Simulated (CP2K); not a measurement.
# Zn (Im-3m) in CP2K: notebook

One crystal, Zn, is run at these levels: PBEsol; tasks: single point, equation of state.

Program: CP2K 2026.2. These are calculated values, not measurements. Logs are shortened: lines on timing, memory, paths and dates and some standing lists are left out, and cuts for length are marked.

## (1) The structure

Symmetry: Im-3m, No. 229, cubic system. The conventional cell has a = 3.138 Å, b = 3.138 Å, c = 3.138 Å, α = 90.00°, β = 90.00°, γ = 90.00°. Zn (site symmetry m-3m) has 8 Zn at 2.72 Å as nearest neighbours.

This isn't the form of Zn at room conditions, which is hcp.

## (2) Single point, PBEsol, 15.45 Å³/atom

File zn_eos.inp:

```
&GLOBAL
  PROJECT zn_eos
  RUN_TYPE ENERGY_FORCE
  PRINT_LEVEL LOW
&END GLOBAL
&FORCE_EVAL
  METHOD QS
  STRESS_TENSOR ANALYTICAL
  &DFT
    BASIS_SET_FILE_NAME BASIS_MOLOPT_UZH
    POTENTIAL_FILE_NAME POTENTIAL_UZH
    &MGRID
      CUTOFF 450
      REL_CUTOFF 60
      NGRIDS 5
    &END MGRID
    &QS
      METHOD GPW
      EPS_DEFAULT 1.0E-9
    &END QS
    &KPOINTS
      SCHEME MONKHORST-PACK 12 12 12
      GAMMA_CENTERED T
      SYMMETRY T
      SYMMETRY_BACKEND SPGLIB
    &END KPOINTS
    &SCF
      SCF_GUESS ATOMIC
      EPS_SCF 1.0E-6
      MAX_SCF 100
      ADDED_MOS 8
      CHOLESKY OFF
      EPS_EIGVAL 1.0E-7
      &DIAGONALIZATION ON
        ALGORITHM STANDARD
      &END DIAGONALIZATION
      &MIXING ON
        METHOD BROYDEN_MIXING
        ALPHA 0.4
        BETA 1.5
        NBUFFER 8
      &END MIXING
      &SMEAR ON
        METHOD FERMI_DIRAC
        ELECTRONIC_TEMPERATURE [K] 1160.452
      &END SMEAR
    &END SCF
    &XC
      &XC_FUNCTIONAL
        &GGA_X_PBE_SOL
        &END GGA_X_PBE_SOL
        &GGA_C_PBE_SOL
        &END GGA_C_PBE_SOL
      &END XC_FUNCTIONAL
    &END XC
    &PRINT
      &KPOINTS ON
      &END KPOINTS
      &MULLIKEN ON
      &END MULLIKEN
      &MO ON
        ENERGIES T
        OCCUPATION_NUMBERS T
        &EACH
          QS_SCF 0
        &END EACH
        ADD_LAST NUMERIC
      &END MO
    &END PRINT
  &END DFT
  &SUBSYS
    &CELL
      A 2.7176518030 0.0000000000 0.0000000000
      B -0.9058839343 2.5622266917 0.0000000000
      C -0.9058839343 -1.2811133458 2.2189534053
      PERIODIC XYZ
    &END CELL
    &COORD
      Zn  0.0000000000 0.0000000000 0.0000000000
    &END COORD
    &KIND Zn
      BASIS_SET TZVP-MOLOPT-PBE-GTH-q12
      POTENTIAL GTH-PBE-q12
    &END KIND
    &PRINT
      &ATOMIC_COORDINATES ON
      &END ATOMIC_COORDINATES
      &CELL ON
      &END CELL
    &END PRINT
  &END SUBSYS
  &PRINT
    &FORCES ON
    &END FORCES
    &STRESS_TENSOR ON
    &END STRESS_TENSOR
  &END PRINT
&END FORCE_EVAL
```

Potentials or basis: POTENTIAL_UZH Zn GTH-PBE-q12; TZVP-MOLOPT-PBE-GTH basis.

Command:

```sh
$ OMP_NUM_THREADS=1 cp2k.psmp -i zn_eos.inp -o zn_eos.out
```

zn_eos.out:

```text

 CP2K| version string:                                       CP2K version 2026.2
 CP2K| Input file name                                                zn_eos.inp

 GLOBAL| Force Environment number                                              1
 GLOBAL| Basis set file name                                    BASIS_MOLOPT_UZH
 GLOBAL| Potential file name                                       POTENTIAL_UZH
 GLOBAL| MM Potential file name                                     MM_POTENTIAL
 GLOBAL| Coordinate file name                                      __STD_INPUT__
 GLOBAL| Method name                                                        CP2K
 GLOBAL| Project name                                                     zn_eos
 GLOBAL| Run type                                                   ENERGY_FORCE
 GLOBAL| FFT library                                                       FFTW3
[... 6 lines left out ...]
 GLOBAL| Total number of message passing processes                             1
 GLOBAL| Number of threads for this process                                    1
 GLOBAL| CPU model name                          AMD EPYC 9R45 96-Core Processor

 CELL| Volume [angstrom^3]:                                            15.451105
 CELL| Vector a [angstrom]:       2.718     0.000     0.000   |a| =     2.717652
 CELL| Vector b [angstrom]:      -0.906     2.562     0.000   |b| =     2.717652
 CELL| Vector c [angstrom]:      -0.906    -1.281     2.219   |c| =     2.717652
 CELL| Angle (b,c), alpha [degree]:                                   109.471221
 CELL| Angle (a,c), beta  [degree]:                                   109.471221
 CELL| Angle (a,b), gamma [degree]:                                   109.471221
 CELL| Numerically orthorhombic:                                              NO
 CELL| Periodicity                                                           XYZ

 CELL_REF| Volume [angstrom^3]:                                        15.451105
 CELL_REF| Vector a [angstrom     2.718     0.000     0.000   |a| =     2.717652
 CELL_REF| Vector b [angstrom    -0.906     2.562     0.000   |b| =     2.717652
 CELL_REF| Vector c [angstrom    -0.906    -1.281     2.219   |c| =     2.717652
 CELL_REF| Angle (b,c), alpha [degree]:                               109.471221
 CELL_REF| Angle (a,c), beta  [degree]:                               109.471221
 CELL_REF| Angle (a,b), gamma [degree]:                               109.471221
 CELL_REF| Numerically orthorhombic:                                          NO
 CELL_REF| Periodicity                                                       XYZ
[... 9 lines left out ...]
 TOTAL NUMBERS AND MAXIMUM NUMBERS

  Total number of            - Atomic kinds:                                   1
                             - Atoms:                                          1
                             - Shell sets:                                     1
                             - Shells:                                        10
                             - Primitive Cartesian functions:                  6
                             - Cartesian basis functions:                     40
                             - Spherical basis functions:                     34

  Maximum angular momentum of the orbital basis functions:                     3

 MODULE QUICKSTEP: ATOMIC COORDINATES IN ANGSTROM

   Atom Kind Element         X             Y             Z       Z(eff)     Mass
      1    1 Zn   30      0.000000      0.000000      0.000000  12.0000  65.3800

 SCF PARAMETERS         Density guess:                                    ATOMIC
                        --------------------------------------------------------
                        max_scf:                                             100
[... 7 lines left out ...]
                        --------------------------------------------------------
                        level_shift [a.u.]:                             0.000000
                        added MOs                                         8    0
                        --------------------------------------------------------
                        Mixing method:                            BROYDEN_MIXING
                                                charge density mixing in g-space
                        --------------------------------------------------------
                        Smear method:                                FERMI_DIRAC
                        Electronic temperature [K]:                       1160.5
                        Electronic temperature [a.u.]:                  3.67E-03
                        Accuracy threshold:                             1.00E-10
                        --------------------------------------------------------
                        No outer SCF

 *******************************************************************************
[... 46 lines left out ...]
    10 Broy./Diag. 0.40E+00    6.9     0.00000259       -60.4219202501 -2.90E-05
    11 Broy./Diag. 0.40E+00    7.2     0.00000019       -60.4219118365  8.41E-06

  *** SCF run converged in    11 steps ***

  Electronic density on regular grids:        -11.9999997236        0.0000002764
  Core density on regular grids:               11.9999999892       -0.0000000108
  Total charge density on r-space grids:        0.0000002656
  Total charge density g-space grids:           0.0000002656

  Overlap energy of the core charge distribution:               0.00000000011088
  Self energy of the core charge distribution:                -79.78058098536688
  Core Hamiltonian energy:                                     25.40248503329149
  Hartree energy:                                               2.79532926434843
  Exchange-correlation energy:                                 -8.83869951231178
  Electronic entropic energy:                                  -0.00044563660261
  Fermi energy:                                                 0.21643422653201

  Total energy:                                               -60.42191183653490
  Total energy (extrapolated to T->0):                        -60.42168901823360

 MO| EIGENVALUES AND OCCUPATION NUMBERS FOR K POINT 1
 MO|
 MO|  Index      Eigenvalue [a.u.]        Eigenvalue [eV]             Occupation
 MO|      1              -0.077284              -2.102994               2.000000
 MO|      2              -0.077284              -2.102993               2.000000
 MO|      3              -0.056886              -1.547956               2.000000
 MO|      4              -0.040529              -1.102855               2.000000
 MO|      5              -0.040529              -1.102854               2.000000
 MO|      6               0.287681               7.828196               0.000000
 MO|      7               0.289554               7.879163               0.000000
 MO|      8               0.289555               7.879181               0.000000
 MO|      9               0.677961              18.448260               0.000000
 MO|     10               0.723978              19.700456               0.000000
 MO|     11               0.723979              19.700482               0.000000
 MO|     12               1.117414              30.406384               0.000000
 MO|     13               1.476561              40.179262               0.000000
 MO|     14               1.509960              41.088094               0.000000
 MO| Sum:                                                              10.000000
 MO| E(Fermi):            0.216434 a.u.          5.889475 eV
[... 241 lines left out ...]
 MO| EIGENVALUES AND OCCUPATION NUMBERS FOR K POINT 14
 MO|
 MO|  Index      Eigenvalue [a.u.]        Eigenvalue [eV]             Occupation
 MO|      1              -0.074633              -2.030860               2.000000
 MO|      2              -0.074221              -2.019651               2.000000
 MO|      3              -0.060256              -1.639651               2.000000
 MO|      4              -0.046434              -1.263522               2.000000
 MO|      5              -0.045938              -1.250035               2.000000
 MO|      6               0.128435               3.494890               2.000000
 MO|      7               0.319514               8.694411               0.000000
 MO|      8               0.406555              11.062917               0.000000
 MO|      9               0.428455              11.658855               0.000000
 MO|     10               1.216891              33.113297               0.000000
 MO|     11               1.234735              33.598851               0.000000
 MO|     12               1.293947              35.210089               0.000000
 MO|     13               1.324446              36.040016               0.000000
 MO|     14               1.400887              38.120087               0.000000
 MO| Sum:                                                              12.000000
 MO| E(Fermi):            0.216434 a.u.          5.889475 eV

 [... the levels of further k-points ...]

 !-----------------------------------------------------------------------------!
                     Mulliken Population Analysis

 #  Atom  Element  Kind  Atomic population                           Net charge
       1     Zn       1         12.000000                              0.000000
 # Total charge                             12.000000                  0.000000

 !-----------------------------------------------------------------------------!

 ENERGY| Total FORCE_EVAL ( QS ) energy [hartree]            -60.421911040396402

 FORCES| Atomic forces [hartree/bohr]
 FORCES|   Atom     x               y               z               |f|
 FORCES|      1 -1.90811638E-15 -7.85808324E-15  6.33151071E-15   1.02702682E-14
 FORCES| Sum    -1.90811638E-15 -7.85808324E-15  6.33151071E-15
 FORCES| Total atomic force                                       1.02702682E-14

 STRESS| Analytical stress tensor [bar]
 STRESS|                        x                   y                   z
 STRESS|      x       -5.06584349307E+04   7.31814660337E+01   1.26290769965E+02
 STRESS|      y        7.31814660337E+01  -5.06068266496E+04   1.78887435512E+02
 STRESS|      z        1.26290769965E+02   1.78887435512E+02  -5.03998285058E+04
 STRESS| 1/3 Trace                                            -5.05550300287E+04
 STRESS| Determinant                                          -1.29205455668E+14

 STRESS| Eigenvectors and eigenvalues of the analytical stress tensor [bar]
 STRESS|                        1                   2                   3
 STRESS| Eigenvalues  -5.07102706934E+04  -5.07097076523E+04  -5.02451117404E+04
 STRESS|      x           0.655924685387      0.677407989512      0.332988322385
 STRESS|      y          -0.738012322748      0.482944961456      0.471276962810
 STRESS|      z           0.158431747361     -0.554871678813      0.816710965691
```

It took 96 s on 1 thread of AMD EPYC 9R45 (Zen 5), shared host; peak memory 0.36 GiB.

Results:

```yaml
Free_energy: -1644.1638 eV
Pressure: -5.1 GPa
Band_gap_on_the_k_mesh: none (metal or under the smearing width)
```

Caveat: the potentials were made for another functional, which shifts forces and pressure; the basis of atomic orbitals isn't converged, which shifts pressures, moduli and gaps.

## (3) Single point, PBEsol, 15.14 Å³/atom (volume scaled by 0.98)

zn_eos.inp, as its differences from that of step 2:

```diff
@@ -11,2 +11,3 @@
     POTENTIAL_FILE_NAME POTENTIAL_UZH
+    WFN_RESTART_FILE_NAME previous-RESTART.kp
     &MGRID
@@ -27,3 +28,3 @@
     &SCF
-      SCF_GUESS ATOMIC
+      SCF_GUESS RESTART
       EPS_SCF 1.0E-6
@@ -72,5 +73,5 @@
     &CELL
-      A 2.7176518030 0.0000000000 0.0000000000
-      B -0.9058839343 2.5622266917 0.0000000000
-      C -0.9058839343 -1.2811133458 2.2189534053
+      A 2.6994119796 0.0000000000 0.0000000000
+      B -0.8998039932 2.5450300213 0.0000000000
+      C -0.8998039932 -1.2725150106 2.2040606518
       PERIODIC XYZ
```

Potentials or basis: POTENTIAL_UZH Zn GTH-PBE-q12; TZVP-MOLOPT-PBE-GTH basis.

Command:

```sh
$ OMP_NUM_THREADS=1 cp2k.psmp -i zn_eos.inp -o zn_eos.out
```

Wall time 75 s (1 thread of AMD EPYC 9R45 (Zen 5), shared host); peak memory 0.36 GiB.

The run converged. Its results:

```
Free energy            : -1644.1725 eV
Pressure               : -3.9 GPa
Band gap on the k mesh : none (metal or under the smearing width)
```

Caveat: the potentials were made for another functional, which shifts forces and pressure; the basis of atomic orbitals isn't converged, which shifts pressures, moduli and gaps.

## (4) Single point, PBEsol, 15.76 Å³/atom (volume scaled by 1.02)

zn_eos.inp, as its differences from that of step 3:

```diff
@@ -73,5 +73,5 @@
     &CELL
-      A 2.6994119796 0.0000000000 0.0000000000
-      B -0.8998039932 2.5450300213 0.0000000000
-      C -0.8998039932 -1.2725150106 2.2040606518
+      A 2.7356500216 0.0000000000 0.0000000000
+      B -0.9118833405 2.5791955749 0.0000000000
+      C -0.9118833405 -1.2895977874 2.2336488892
       PERIODIC XYZ
```

Command:

```sh
$ OMP_NUM_THREADS=1 cp2k.psmp -i zn_eos.inp -o zn_eos.out
```

Wall time 69 s (1 thread of AMD EPYC 9R45 (Zen 5), shared host); peak memory 0.35 GiB.

Results (log left out):

| Property | Result |
| --- | --- |
| Free energy | -1644.1531 eV |
| Pressure | -6.1 GPa |
| Band gap on the k mesh | none (metal or under the smearing width) |

Caveat: the potentials were made for another functional, which shifts forces and pressure; the basis of atomic orbitals isn't converged, which shifts pressures, moduli and gaps.

## (5) Single point, PBEsol, 14.83 Å³/atom (volume scaled by 0.96)

zn_eos.inp, as its differences from that of step 4:

```diff
@@ -73,5 +73,5 @@
     &CELL
-      A 2.7356500216 0.0000000000 0.0000000000
-      B -0.9118833405 2.5791955749 0.0000000000
-      C -0.9118833405 -1.2895977874 2.2336488892
+      A 2.6809222762 0.0000000000 0.0000000000
+      B -0.8936407587 2.5275977617 0.0000000000
+      C -0.8936407587 -1.2637988808 2.1889638722
       PERIODIC XYZ
```

Command:

```sh
$ OMP_NUM_THREADS=1 cp2k.psmp -i zn_eos.inp -o zn_eos.out
```

Wall time 83 s (1 thread of AMD EPYC 9R45 (Zen 5), shared host); peak memory 0.36 GiB.

The run converged. Its results:

| Property | Result |
| --- | --- |
| Free energy | -1644.1787 eV |
| Pressure | -2.5 GPa |
| Band gap on the k mesh | none (metal or under the smearing width) |

Caveat: the potentials were made for another functional, which shifts forces and pressure; the basis of atomic orbitals isn't converged, which shifts pressures, moduli and gaps.

## (6) Single point, PBEsol, 16.07 Å³/atom (volume scaled by 1.04)

zn_eos.inp, as its differences from that of step 5:

```diff
@@ -73,5 +73,5 @@
     &CELL
-      A 2.6809222762 0.0000000000 0.0000000000
-      B -0.8936407587 2.5275977617 0.0000000000
-      C -0.8936407587 -1.2637988808 2.1889638722
+      A 2.7534144805 0.0000000000 0.0000000000
+      B -0.9178048268 2.5959440674 0.0000000000
+      C -0.9178048268 -1.2979720337 2.2481535092
       PERIODIC XYZ
```

Potentials or basis: POTENTIAL_UZH Zn GTH-PBE-q12; TZVP-MOLOPT-PBE-GTH basis.

Command:

```sh
$ OMP_NUM_THREADS=1 cp2k.psmp -i zn_eos.inp -o zn_eos.out
```

Wall time 76 s (1 thread of AMD EPYC 9R45 (Zen 5), shared host); peak memory 0.35 GiB.

It converged, with:

```
Free energy            : -1644.1405 eV
Pressure               : -6.9 GPa
Band gap on the k mesh : none (metal or under the smearing width)
```

Caveat: the potentials were made for another functional, which shifts forces and pressure; the basis of atomic orbitals isn't converged, which shifts pressures, moduli and gaps.

## (7) Single point, PBEsol, 14.52 Å³/atom (volume scaled by 0.94)

zn_eos.inp, as its differences from that of step 6:

```diff
@@ -73,5 +73,5 @@
     &CELL
-      A 2.7534144805 0.0000000000 0.0000000000
-      B -0.9178048268 2.5959440674 0.0000000000
-      C -0.9178048268 -1.2979720337 2.2481535092
+      A 2.6621739545 0.0000000000 0.0000000000
+      B -0.8873913181 2.5099216746 0.0000000000
+      C -0.8873913181 -1.2549608372 2.1736559317
       PERIODIC XYZ
```

Command:

```sh
$ OMP_NUM_THREADS=1 cp2k.psmp -i zn_eos.inp -o zn_eos.out
```

It took 87 s on 1 thread of AMD EPYC 9R45 (Zen 5), shared host; peak memory 0.37 GiB.

It converged, with:

| Item | Value |
| --- | --- |
| Free energy | -1644.1821 eV |
| Pressure | -1.0 GPa |
| Band gap on the k mesh | none (metal or under the smearing width) |

Caveat: the potentials were made for another functional, which shifts forces and pressure; the basis of atomic orbitals isn't converged, which shifts pressures, moduli and gaps.

## (8) Single point, PBEsol, 16.38 Å³/atom (volume scaled by 1.06)

zn_eos.inp, as its differences from that of step 7:

```diff
@@ -73,5 +73,5 @@
     &CELL
-      A 2.6621739545 0.0000000000 0.0000000000
-      B -0.8873913181 2.5099216746 0.0000000000
-      C -0.8873913181 -1.2549608372 2.1736559317
+      A 2.7709526252 0.0000000000 0.0000000000
+      B -0.9236508750 2.6124791888 0.0000000000
+      C -0.9236508750 -1.3062395944 2.2624733444
       PERIODIC XYZ
```

Command:

```sh
$ OMP_NUM_THREADS=1 cp2k.psmp -i zn_eos.inp -o zn_eos.out
```

Run time: 84 s. Hardware: 1 thread of AMD EPYC 9R45 (Zen 5), shared host; peak memory 0.35 GiB.

Results (log left out):

| Quantity | Value |
| --- | --- |
| Free energy | -1644.1263 eV |
| Pressure | -7.7 GPa |
| Band gap on the k mesh | none (metal or under the smearing width) |

Caveat: the potentials were made for another functional, which shifts forces and pressure; the basis of atomic orbitals isn't converged, which shifts pressures, moduli and gaps.

## (9) Equation of state, PBEsol

Potentials or basis: POTENTIAL_UZH Zn GTH-PBE-q12; TZVP-MOLOPT-PBE-GTH basis.

This step only gathers the single runs of the series.

Results:

| Quantity | Value |
| --- | --- |
| Equilibrium volume | 14.35 Å³/atom (rough: see the caveat) |
| Bulk modulus | 84 GPa (rough) |

Energy against volume, from the lowest point:
```csv
volume (Å³/atom),energy (meV/atom)
14.524,0.00
14.833,3.39
15.142,9.60
15.451,18.25
15.760,29.00
16.069,41.58
16.378,55.72
```

Caveat: the minimum lies near or beyond the end of the volumes run; the potentials were made for another functional, which shifts forces and pressure; the basis of atomic orbitals isn't converged, which shifts pressures, moduli and gaps.
